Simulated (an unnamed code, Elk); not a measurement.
**Density of states of TiOs**

```
Ti Os
1.0
     3.08463    0.00000    0.00000
     0.00000    3.08463    0.00000
     0.00000    0.00000    3.08463
Ti Os
1 1
Direct
  0.50000 0.50000 0.50000
  0.00000 0.00000 0.00000
```

Structure from Materials Project entry mp-291 (possibly hypothetical), not relaxed further.

No spin–orbit coupling, which matters for the heavy atoms here.

Method: DFT, PBE, all-electron APW+lo, Dirac cores, scalar-relativistic bands (Elk 11.2.3 with local patches).

Numerical set-up: a Γ-centred 9×9×9 k mesh, Fermi–Dirac smearing of 0.0816 eV, R·Kmax = 8 on the mean sphere radius, lmax = 10, no spin polarisation; the unnamed code's LAPW agrees with Elk's plain run of this crystal in finding no gap (where the two part, Elk's levels and gaps are left out).

States per eV and cell, averaged over 0.4 eV, from -8.6 to 6.6 eV, with energies (bin centres) from the Fermi level; empty bins are left out. The partial columns, the largest 4 alone, are parts inside the muffin-tin spheres by angular momentum, or the part between the spheres (interstitial), summed over atoms of an element.

```csv
E (eV),total,Os d,Ti d,interstitial,Os p
-8.5,0.01,0.00,0.00,0.00,0.00
-8.1,0.06,0.00,0.00,0.03,0.00
-7.7,0.11,0.00,0.00,0.06,0.00
-7.4,0.16,0.00,0.00,0.08,0.00
-7.0,0.20,0.01,0.00,0.11,0.01
-6.6,0.27,0.01,0.00,0.14,0.01
-6.2,0.36,0.03,0.01,0.18,0.01
-5.8,0.57,0.07,0.02,0.27,0.01
-5.4,1.16,0.24,0.09,0.49,0.02
-5.0,1.37,0.44,0.14,0.52,0.02
-4.7,1.67,0.73,0.18,0.57,0.03
-4.3,2.48,1.17,0.27,0.81,0.06
-3.9,2.38,1.13,0.26,0.77,0.07
-3.5,2.15,1.14,0.23,0.62,0.06
-3.1,3.06,1.70,0.43,0.77,0.06
-2.7,2.30,1.28,0.39,0.52,0.03
-2.3,2.50,1.38,0.42,0.56,0.06
-2.0,3.36,1.83,0.53,0.77,0.11
-1.6,2.79,1.34,0.50,0.69,0.15
-1.2,2.19,0.88,0.43,0.61,0.17
-0.8,1.34,0.60,0.22,0.35,0.10
-0.4,0.44,0.13,0.06,0.16,0.05
0.0,0.36,0.10,0.10,0.12,0.03
0.4,0.39,0.09,0.19,0.09,0.01
0.7,1.20,0.24,0.67,0.22,0.02
1.1,3.37,0.92,1.77,0.52,0.07
1.5,4.66,1.63,2.25,0.60,0.08
1.9,3.89,1.31,1.94,0.49,0.06
2.3,3.16,0.91,1.73,0.38,0.04
2.7,2.28,0.40,1.59,0.23,0.02
3.1,2.67,0.41,1.94,0.24,0.03
3.4,1.63,0.37,1.04,0.15,0.03
3.8,1.07,0.22,0.65,0.12,0.04
4.2,0.88,0.17,0.50,0.12,0.04
4.6,0.78,0.16,0.41,0.12,0.04
5.0,0.70,0.14,0.33,0.13,0.05
5.4,0.65,0.13,0.28,0.13,0.05
5.8,0.62,0.12,0.25,0.14,0.06
6.1,0.59,0.11,0.22,0.14,0.06
6.5,0.57,0.09,0.20,0.14,0.06
```

Problem. Where is the centre of the filled Os d states between -15 eV and the top of the filled states?

Solution. -2.84 eV from the Fermi level.

Wall times with 2 atoms in the input: unnamed code, 18 s, on one thread (processor not recorded). The unnamed code was a development build.
